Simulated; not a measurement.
**MoSe2: a normal mode against strain**

A grid of calculations on MoSe2 (R3m, No. 160; 3 atoms in the cell), to see where the energy is lowest and how it rises around there.

Computed with an electronic-structure code (DFT PBE+D3(BJ), scalar-relativistic, plane waves, PAW, unless a step's input says otherwise).

1 further run of the same task is left out (set aside as unsound or not needed).

### Step 1. Starting point

Symmetry: R3m, No. 160, trigonal system. The conventional cell has a = 3.283 Å, b = 3.283 Å, c = 18.992 Å, α = 90.00°, β = 90.00°, γ = 120.00°. Mo (site symmetry 3m) has 6 Se at 2.53 Å as nearest neighbours. Se (site symmetry 3m) has 3 Mo at 2.53 Å as nearest neighbours.

Coordinates:

```xyz
3
Lattice="1.6413 0.9476 6.3308 -1.6413 0.9476 6.3308 0.0000 -1.8952 6.3308" Properties=species:S:1:pos:R:3 pbc="T T T"
Mo    0.0000    0.0000   12.6650
Se    0.0000    0.0000    4.6622
Se    0.0000    0.0000    8.0040
```

It is the result of an earlier relaxation at this level (volume 19.69 Å³/atom; gap on the mesh: 0.85 eV).

### Step 2. Setting up the map

The energy is mapped over a normal mode and a strain (zone-centre modes of the cell shown).

The axes are (1) amplitude of mode 7 (283 cm⁻¹), largest displacement in the unstrained cell: 5 values from −0.06 Å; (2) strain +e along z and -e/2 along x and y: 5 values from −7.0 %.

Nothing else is relaxed (the pattern is fixed in fractional coordinates). Energies count from the relaxed high-symmetry cell. Points are written as (first, second).

The modes come from a phonon run on the reference cell, made beforehand.

Displacement patterns for an amplitude of 1 (Å):

```
atom      x1      y1     z1
 Mo1  -0.500   0.866  0.000
 Se2   0.303  -0.525  0.000
 Se3   0.304  -0.527  0.000
```

Below, 8 of the grid's runs; all are launched alike.

### Step 3. The run at (0.00 Å, 7.0 %)

The input, input.yaml:

```yaml
crystal:
  lattice:
    - [1.5838123618, 0.9144144934, 6.7739049687]
    - [-1.5838123618, 0.9144144934, 6.7739049687]
    - [0.0, -1.8288289869, 6.7739049687]
  atoms:
    - { symbol: Mo, position: [0.6668513423, 0.6668513423, 0.6668513423] }
    - { symbol: Se, position: [0.2454808492, 0.2454808492, 0.2454808492] }
    - { symbol: Se, position: [0.4214344753, 0.4214344753, 0.4214344753] }
basis:
  ecutwfc: 420
kpoints:
  mp_grid: { grid: [9, 9, 9] }
hamiltonian:
  xc: pbe
  dispersion: d3bj
scf:
  occupations: { method: gaussian, width: 0.05 }
output:
  forces: true
  stress: true
  eigenvalues: true
```

The run is started by

```console
> dft run input.yaml --threads 1 --pin off --max-ram 2048MiB --backend cpu --events-out ev --progress --plain --runs-dir out
```

The program printed, shortened:

```text
Warning: RAYON_NUM_THREADS=1 ignored (pool sized by the plan → 1); use --threads N
[...]
Pseudopotentials: kind: paw
Pseudopotential: Mo, paw, valence charge 14, recommended cutoff 420 eV (normal), Mo.paw
Pseudopotential: Se, paw, valence charge 16, recommended cutoff 420 eV (normal), Se.paw
Functional definition: PBE
[...]
Crystal: 3 atoms, lattice volume = 58.862 Å³
Basis set: ecut = 420 eV, 1139 PW (Γ), FFT grids on a1−a3, a2−a3, a3, exchange–correlation on 48×48×96 points (8 copies of the dense FFT grid, shifted against one another)
Bands: 28, of which v1, the nominal top of the filled ones, is band 23 counted from 1 (22 counted from 0)
Symmetry: 6 space group operations
Space group: R3m (ITA 160), of the structure as read, at distance tolerance 3.9e-5 Å
k-points: 85 of 729 (time reversal used)
[...]
SCF iter   1: F=—  HF=-15897.384144 eV  |F-HF|=—  |Δ(HF+E_count)|=         —  Δρ=6.76e-3  dr2=2.63e-2  ethr=1.77e-3  ⟨swp⟩=5.7  Hψ=9324  notcnv=0
[...]
SCF iter   8: F=-15897.387808 eV  HF=-15897.387808 eV  |F-HF|=2.59e-8  |Δ(HF+E_count)|=   1.17e-7  Δρ=4.49e-6  dr2=2.55e-8  ethr=2.17e-10  ⟨swp⟩=4.2  Hψ=8455  notcnv=0
[...]
SCF converged after 8 iterations
Free energy (F): -15897.387808 eV
[...]
E sigma→0 (E₀):  -15897.387808 eV
Fermi energy:    13.079907 eV
[...]
--- Forces (eV/Å), atoms counted from 1 ---
  atom   1  Mo     0.00000000     0.00000000    -0.00330151
  atom   2  Se     0.00000000    -0.00000000     1.04600106
  atom   3  Se     0.00000000     0.00000000    -1.04258501
[...]
--- Stress (GPa, compression-positive) ---
        4.410463       0.000000       0.000000
        0.000000       4.410463       0.000000
        0.000000       0.000000     -11.460112
  P = ⅓ Tr σ = -0.8797 GPa (-8.797 kbar)
--- Band table (eV; the first three rows and the last of 85) ---
[...]
```

It took 6 s on 1 thread of Intel Xeon 6975P-C (Granite Rapids), shared host; peak memory 0.43 GiB.

On the map this point reads 197 meV.

### Step 4. The run at (−0.06 Å, 7.0 %)

The input, input.yaml:

```yaml
crystal:
  lattice:
    - [1.5838123618, 0.9144144934, 6.7739049687]
    - [-1.5838123618, 0.9144144934, 6.7739049687]
    - [0.0, -1.8288289869, 6.7739049687]
  atoms:
    - { symbol: Mo, position: [0.6668513423, 0.6485726619, 0.6851300227] }
    - { symbol: Se, position: [0.2454808492, 0.2565695386, 0.2343921598] }
    - { symbol: Se, position: [0.4214344753, 0.432554437, 0.4103145136] }
basis:
  ecutwfc: 420
kpoints:
  mp_grid: { grid: [9, 9, 9] }
hamiltonian:
  xc: pbe
  dispersion: d3bj
scf:
  occupations: { method: gaussian, width: 0.05 }
output:
  forces: true
  stress: true
  eigenvalues: true
```

The run is started by

```console
> dft run input.yaml --threads 1 --pin off --max-ram 2048MiB --backend cpu --events-out ev --progress --plain --runs-dir out
```

The program printed, shortened:

```text
Warning: RAYON_NUM_THREADS=1 ignored (pool sized by the plan → 1); use --threads N
[...]
Pseudopotentials: kind: paw
Pseudopotential: Mo, paw, valence charge 14, recommended cutoff 420 eV (normal), Mo.paw
Pseudopotential: Se, paw, valence charge 16, recommended cutoff 420 eV (normal), Se.paw
Functional definition: PBE
[...]
Crystal: 3 atoms, lattice volume = 58.862 Å³
Basis set: ecut = 420 eV, 1139 PW (Γ), FFT grids on a1−a3, a2−a3, a3, exchange–correlation on 48×48×96 points (8 copies of the dense FFT grid, shifted against one another)
Bands: 28, of which v1, the nominal top of the filled ones, is band 23 counted from 1 (22 counted from 0)
Symmetry: 1 space group operations
Space group: P1 (ITA 1), of the structure as read, at distance tolerance 3.9e-5 Å
k-points: 365 of 729 (time reversal used)
[...]
SCF iter   1: F=—  HF=-15897.318819 eV  |F-HF|=—  |Δ(HF+E_count)|=         —  Δρ=6.80e-3  dr2=2.53e-2  ethr=1.77e-3  ⟨swp⟩=5.7  Hψ=40040  notcnv=0
[...]
SCF iter   8: F=-15897.322341 eV  HF=-15897.322341 eV  |F-HF|=2.73e-8  |Δ(HF+E_count)|=   1.24e-7  Δρ=4.61e-6  dr2=2.71e-8  ethr=2.17e-10  ⟨swp⟩=4.2  Hψ=36412  notcnv=0
[...]
SCF converged after 8 iterations
Free energy (F): -15897.322341 eV
[...]
E sigma→0 (E₀):  -15897.322341 eV
Fermi energy:    13.062295 eV
[...]
--- Forces (eV/Å), atoms counted from 1 ---
  atom   1  Mo    -0.67483307     1.22858369    -0.00379215
  atom   2  Se     0.33752954    -0.61306812     0.95856513
  atom   3  Se     0.33730403    -0.61551522    -0.95465488
[...]
--- Stress (GPa, compression-positive) ---
        3.514964       0.649852       0.001161
        0.649852       5.570741       0.003441
        0.001161       0.003442     -10.616841
  P = ⅓ Tr σ = -0.5104 GPa (-5.104 kbar)
--- Band table (eV; the first three rows and the last of 365) ---
[...]
```

Run time: 24 s. Hardware: 1 thread of Intel Xeon 6975P-C (Granite Rapids), shared host; peak memory 0.74 GiB.

On the map this point reads 263 meV.

### Step 5. Point (−0.06 Å, −7.0 %)

Edit input.yaml of step 4 so:

```diff
@@ -2,5 +2,5 @@
   lattice:
-    - [1.5838123618, 0.9144144934, 6.7739049687]
-    - [-1.5838123618, 0.9144144934, 6.7739049687]
-    - [0.0, -1.8288289869, 6.7739049687]
+    - [1.6987003052, 0.9807450784, 5.8875996457]
+    - [-1.6987003052, 0.9807450784, 5.8875996457]
+    - [0.0, -1.9614901569, 5.8875996457]
   atoms:
```

The run is started by

```console
> dft run input.yaml --threads 1 --pin off --max-ram 2048MiB --backend cpu --events-out ev --progress --plain --runs-dir out
```

The program printed, shortened:

```text
[...]
SCF converged after 7 iterations
Free energy (F): -15897.286982 eV
[...]
E sigma→0 (E₀):  -15897.286618 eV
Entropy (-TS):   -0.000728 eV (-0.243 meV/atom)
Fermi energy:    13.523542 eV
[...]
--- Forces (eV/Å), atoms counted from 1 ---
  atom   1  Mo    -0.88357648     1.66936740    -0.00061128
  atom   2  Se     0.44274950    -0.83346103    -1.32773465
  atom   3  Se     0.44082806    -0.83590590     1.32831195
[...]
--- Stress (GPa, compression-positive) ---
       -4.219153       1.270775      -0.001936
        1.270776       0.103616       0.016379
       -0.001936       0.016379      13.007487
  P = ⅓ Tr σ = 2.9640 GPa (29.640 kbar)
--- Band table (eV; the first three rows and the last of 365) ---
[...]
```

It took 25 s on 1 thread of Intel Xeon 6975P-C (Granite Rapids), shared host; peak memory 0.74 GiB.

Energy on the map's scale: 298 meV.

### Step 6. Point (−0.06 Å, 0.0 %)

Edit input.yaml of step 5 so:

```diff
@@ -2,5 +2,5 @@
   lattice:
-    - [1.6987003052, 0.9807450784, 5.8875996457]
-    - [-1.6987003052, 0.9807450784, 5.8875996457]
-    - [0.0, -1.9614901569, 5.8875996457]
+    - [1.6412563335, 0.9475797859, 6.3307523072]
+    - [-1.6412563335, 0.9475797859, 6.3307523072]
+    - [0.0, -1.8951595719, 6.3307523072]
   atoms:
```

The run is started by

```console
> dft run input.yaml --threads 1 --pin off --max-ram 2048MiB --backend cpu --events-out ev --progress --plain --runs-dir out
```

The program printed, shortened:

```text
[...]
SCF converged after 7 iterations
Free energy (F): -15897.503744 eV
[...]
E sigma→0 (E₀):  -15897.503744 eV
Fermi energy:    13.332286 eV
[...]
--- Forces (eV/Å), atoms counted from 1 ---
  atom   1  Mo    -0.79951674     1.47788504     0.00009846
  atom   2  Se     0.39994588    -0.73708017    -0.09710165
  atom   3  Se     0.39956959    -0.74080130     0.09700136
[...]
--- Stress (GPa, compression-positive) ---
       -1.265894       0.946051      -0.001433
        0.946051       1.840747       0.011562
       -0.001434       0.011563       0.854824
  P = ⅓ Tr σ = 0.4766 GPa (4.766 kbar)
--- Band table (eV; the first three rows and the last of 365) ---
[...]
```

Wall time 23 s (1 thread of Intel Xeon 6975P-C (Granite Rapids), shared host); peak memory 0.74 GiB.

Energy on the map's scale: 81 meV.

### Step 7. Point (0.00 Å, −3.5 %)

The input, input.yaml:

```yaml
crystal:
  lattice:
    - [1.6699783193, 0.9641624322, 6.1091759765]
    - [-1.6699783193, 0.9641624322, 6.1091759765]
    - [0.0, -1.9283248644, 6.1091759764]
  atoms:
    - { symbol: Mo, position: [0.6668513423, 0.6668513423, 0.6668513423] }
    - { symbol: Se, position: [0.2454808492, 0.2454808492, 0.2454808492] }
    - { symbol: Se, position: [0.4214344753, 0.4214344753, 0.4214344753] }
basis:
  ecutwfc: 420
kpoints:
  mp_grid: { grid: [9, 9, 9] }
hamiltonian:
  xc: pbe
  dispersion: d3bj
scf:
  occupations: { method: gaussian, width: 0.05 }
output:
  forces: true
  stress: true
  eigenvalues: true
```

The run is started by

```console
> dft run input.yaml --threads 1 --pin off --max-ram 2048MiB --backend cpu --events-out ev --progress --plain --runs-dir out
```

The program printed, shortened:

```text
Warning: RAYON_NUM_THREADS=1 ignored (pool sized by the plan → 1); use --threads N
[...]
Pseudopotentials: kind: paw
Pseudopotential: Mo, paw, valence charge 14, recommended cutoff 420 eV (normal), Mo.paw
Pseudopotential: Se, paw, valence charge 16, recommended cutoff 420 eV (normal), Se.paw
Functional definition: PBE
[...]
Crystal: 3 atoms, lattice volume = 59.019 Å³
Basis set: ecut = 420 eV, 1191 PW (Γ), FFT grids on a1−a3, a2−a3, a3, exchange–correlation on 48×48×90 points (8 copies of the dense FFT grid, shifted against one another)
Bands: 28, of which v1, the nominal top of the filled ones, is band 23 counted from 1 (22 counted from 0)
Symmetry: 6 space group operations
Space group: R3m (ITA 160), of the structure as read, at distance tolerance 3.9e-5 Å
k-points: 85 of 729 (time reversal used)
[...]
SCF iter   1: F=—  HF=-15897.529075 eV  |F-HF|=—  |Δ(HF+E_count)|=         —  Δρ=5.10e-3  dr2=1.05e-2  ethr=1.77e-3  ⟨swp⟩=5.9  Hψ=9340  notcnv=0
[...]
SCF iter   7: F=-15897.534461 eV  HF=-15897.534461 eV  |F-HF|=1.02e-8  |Δ(HF+E_count)|=   2.09e-7  Δρ=4.61e-6  dr2=1.12e-8  ethr=2.17e-10  ⟨swp⟩=5.3  Hψ=9386  notcnv=0
[...]
SCF converged after 7 iterations
Free energy (F): -15897.534461 eV
[...]
E sigma→0 (E₀):  -15897.534461 eV
Fermi energy:    13.515204 eV
[...]
--- Forces (eV/Å), atoms counted from 1 ---
  atom   1  Mo     0.00000000     0.00000000    -0.00018128
  atom   2  Se     0.00000000     0.00000000    -0.60441430
  atom   3  Se     0.00000000    -0.00000000     0.60459595
[...]
--- Stress (GPa, compression-positive) ---
       -1.519872       0.000000       0.000000
        0.000000      -1.519872      -0.000000
       -0.000000      -0.000000       6.171528
  P = ⅓ Tr σ = 1.0439 GPa (10.439 kbar)
--- Band table (eV; the first three rows and the last of 85) ---
[...]
```

Wall time 6 s (1 thread of Intel Xeon 6975P-C (Granite Rapids), shared host); peak memory 0.43 GiB.

That is 51 meV from the zero.

### Step 8. Grid point (0.00 Å, 3.5 %)

Edit input.yaml of step 7 so:

```diff
@@ -2,5 +2,5 @@
   lattice:
-    - [1.6699783193, 0.9641624322, 6.1091759765]
-    - [-1.6699783193, 0.9641624322, 6.1091759765]
-    - [0.0, -1.9283248644, 6.1091759764]
+    - [1.6125343476, 0.9309971397, 6.552328638]
+    - [-1.6125343476, 0.9309971397, 6.552328638]
+    - [0.0, -1.8619942794, 6.5523286379]
   atoms:
```

The run is started by

```console
> dft run input.yaml --threads 1 --pin off --max-ram 2048MiB --backend cpu --events-out ev --progress --plain --runs-dir out
```

The program printed, shortened:

```text
[...]
SCF converged after 7 iterations
Free energy (F): -15897.535460 eV
[...]
E sigma→0 (E₀):  -15897.535460 eV
Fermi energy:    13.130157 eV
[...]
--- Forces (eV/Å), atoms counted from 1 ---
  atom   1  Mo     0.00000000     0.00000000    -0.00121922
  atom   2  Se     0.00000000    -0.00000000     0.54982373
  atom   3  Se     0.00000000     0.00000000    -0.54863431
[...]
--- Stress (GPa, compression-positive) ---
        1.959922       0.000000      -0.000000
        0.000000       1.959922       0.000000
        0.000000       0.000000      -5.863672
  P = ⅓ Tr σ = -0.6479 GPa (-6.479 kbar)
--- Band table (eV; the first three rows and the last of 85) ---
[...]
```

Run time: 5.4 s. Hardware: 1 thread of Intel Xeon 6975P-C (Granite Rapids), shared host; peak memory 0.43 GiB.

On the map this point reads 50 meV.

### Step 9. Grid point (−0.06 Å, −3.5 %)

The input, input.yaml:

```yaml
crystal:
  lattice:
    - [1.6699783193, 0.9641624322, 6.1091759765]
    - [-1.6699783193, 0.9641624322, 6.1091759765]
    - [0.0, -1.9283248644, 6.1091759764]
  atoms:
    - { symbol: Mo, position: [0.6668513423, 0.6485726619, 0.6851300227] }
    - { symbol: Se, position: [0.2454808492, 0.2565695386, 0.2343921598] }
    - { symbol: Se, position: [0.4214344753, 0.432554437, 0.4103145136] }
basis:
  ecutwfc: 420
kpoints:
  mp_grid: { grid: [9, 9, 9] }
hamiltonian:
  xc: pbe
  dispersion: d3bj
scf:
  occupations: { method: gaussian, width: 0.05 }
output:
  forces: true
  stress: true
  eigenvalues: true
```

The run is started by

```console
> dft run input.yaml --threads 1 --pin off --max-ram 2048MiB --backend cpu --events-out ev --progress --plain --runs-dir out
```

The program printed, shortened:

```text
[...]
SCF converged after 7 iterations
Free energy (F): -15897.446299 eV
[...]
E sigma→0 (E₀):  -15897.446299 eV
Fermi energy:    13.516125 eV
[...]
--- Forces (eV/Å), atoms counted from 1 ---
  atom   1  Mo    -0.84657622     1.57982632     0.00022079
  atom   2  Se     0.42364197    -0.78792749    -0.70470803
  atom   3  Se     0.42293354    -0.79189699     0.70448902
[...]
--- Stress (GPa, compression-positive) ---
       -2.995029       1.105588      -0.002466
        1.105588       0.695145       0.015354
       -0.002466       0.015355       7.006176
  P = ⅓ Tr σ = 1.5688 GPa (15.688 kbar)
--- Band table (eV; the first three rows and the last of 365) ---
[...]
```

Run time: 21 s. Hardware: 1 thread of Intel Xeon 6975P-C (Granite Rapids), shared host; peak memory 0.74 GiB.

On the map this point reads 139 meV.

### Step 10. Point (−0.06 Å, 3.5 %)

Edit input.yaml of step 9 so:

```diff
@@ -2,5 +2,5 @@
   lattice:
-    - [1.6699783193, 0.9641624322, 6.1091759765]
-    - [-1.6699783193, 0.9641624322, 6.1091759765]
-    - [0.0, -1.9283248644, 6.1091759764]
+    - [1.6125343476, 0.9309971397, 6.552328638]
+    - [-1.6125343476, 0.9309971397, 6.552328638]
+    - [0.0, -1.8619942794, 6.5523286379]
   atoms:
```

The run is started by

```console
> dft run input.yaml --threads 1 --pin off --max-ram 2048MiB --backend cpu --events-out ev --progress --plain --runs-dir out
```

The program printed, shortened:

```text
Warning: RAYON_NUM_THREADS=1 ignored (pool sized by the plan → 1); use --threads N
[...]
Pseudopotentials: kind: paw
Pseudopotential: Mo, paw, valence charge 14, recommended cutoff 420 eV (normal), Mo.paw
Pseudopotential: Se, paw, valence charge 16, recommended cutoff 420 eV (normal), Se.paw
Functional definition: PBE
[...]
Crystal: 3 atoms, lattice volume = 59.021 Å³
Basis set: ecut = 420 eV, 1197 PW (Γ), FFT grids on a1−a3, a2−a3, a3, exchange–correlation on 48×48×96 points (8 copies of the dense FFT grid, shifted against one another)
Bands: 28, of which v1, the nominal top of the filled ones, is band 23 counted from 1 (22 counted from 0)
Symmetry: 1 space group operations
Space group: P1 (ITA 1), of the structure as read, at distance tolerance 3.9e-5 Å
k-points: 365 of 729 (time reversal used)
[...]
SCF iter   1: F=—  HF=-15897.456256 eV  |F-HF|=—  |Δ(HF+E_count)|=         —  Δρ=5.67e-3  dr2=1.26e-2  ethr=1.77e-3  ⟨swp⟩=5.8  Hψ=40110  notcnv=0
[...]
SCF iter   7: F=-15897.461831 eV  HF=-15897.461831 eV  |F-HF|=7.06e-9  |Δ(HF+E_count)|=   1.21e-6  Δρ=8.10e-6  dr2=8.09e-8  ethr=2.17e-10  ⟨swp⟩=3.0  Hψ=41079  notcnv=0
[...]
SCF converged after 7 iterations
Free energy (F): -15897.461831 eV
[...]
E sigma→0 (E₀):  -15897.461831 eV
Fermi energy:    13.093823 eV
[...]
--- Forces (eV/Å), atoms counted from 1 ---
  atom   1  Mo    -0.74163400     1.35993091    -0.00157529
  atom   2  Se     0.37095989    -0.67843137     0.45738080
  atom   3  Se     0.37067087    -0.68148994    -0.45583235
[...]
--- Stress (GPa, compression-positive) ---
        0.884224       0.793044      -0.000164
        0.793044       3.445011       0.007417
       -0.000164       0.007418      -5.011717
  P = ⅓ Tr σ = -0.2275 GPa (-2.275 kbar)
--- Band table (eV; the first three rows and the last of 365) ---
[...]
```

Run time: 21 s. Hardware: 1 thread of Intel Xeon 6975P-C (Granite Rapids), shared host; peak memory 0.74 GiB.

On the map this point reads 123 meV.

### Step 11. All points together

15 points were computed, 10 more follow by symmetry. Energies in meV, from the relaxed high-symmetry cell:

| strain +e along z and -e/2 along x and y (%) ↓, amplitude of mode 7 (283 cm⁻¹), largest displacement in the unstrained cell (Å) → | −0.06 | −0.03 | 0.00 | 0.03 | 0.06 |
| --- | --- | --- | --- | --- | --- |
| 7.0 | 263 | 214 | 197 | 214 | 263 |
| 3.5 | 123 | 68 | 50 | 68 | 123 |
| 0.0 | 81 | 20 | 0 | 20 | 81 |
| −3.5 | 139 | 73 | 51 | 73 | 139 |
| −7.0 | 298 | 227 | 204 | 227 | 298 |

On the same grid, band gap on the k-mesh (eV):

| strain +e along z and -e/2 along x and y (%) ↓, amplitude of mode 7 (283 cm⁻¹), largest displacement in the unstrained cell (Å) → | −0.06 | −0.03 | 0.00 | 0.03 | 0.06 |
| --- | --- | --- | --- | --- | --- |
| 7.0 | 0.84 | 0.89 | 0.94 | 0.89 | 0.84 |
| 3.5 | 0.99 | 1.02 | 1.06 | 1.02 | 0.99 |
| 0.0 | 0.80 | 0.84 | 0.85 | 0.84 | 0.80 |
| −3.5 | 0.51 | 0.50 | 0.49 | 0.50 | 0.51 |
| −7.0 | 0.00 | 0.00 | 0.00 | 0.00 | 0.00 |

### Step 12. Outcome

| quantity | value |
| --- | --- |
| lowest point | (0.00 Å, 0.0 %), 0 meV |
| highest computed point | (−0.06 Å, −7.0 %), 298 meV above the lowest |
| band gap on the k-mesh (eV) | 0.00 at (−0.06 Å, −7.0 %) to 1.06 at (0.00 Å, 3.5 %); 0.85 at the lowest point |
| time for all points | 4.3 min on 1 thread, shared host |

The lowest computed point is at (0.00 Å, 0.0 %), which is the relaxed high-symmetry cell itself. No other kind of well shows on this grid. The highest computed point, (−0.06 Å, −7.0 %), lies 298 meV above the lowest. Round the minimum the two coordinates are nearly uncoupled. The gap closes in part of the range.

The gaps are Kohn-Sham values of a semilocal functional, not quasiparticle or optical gaps. Such gaps usually fall short of the measured ones.
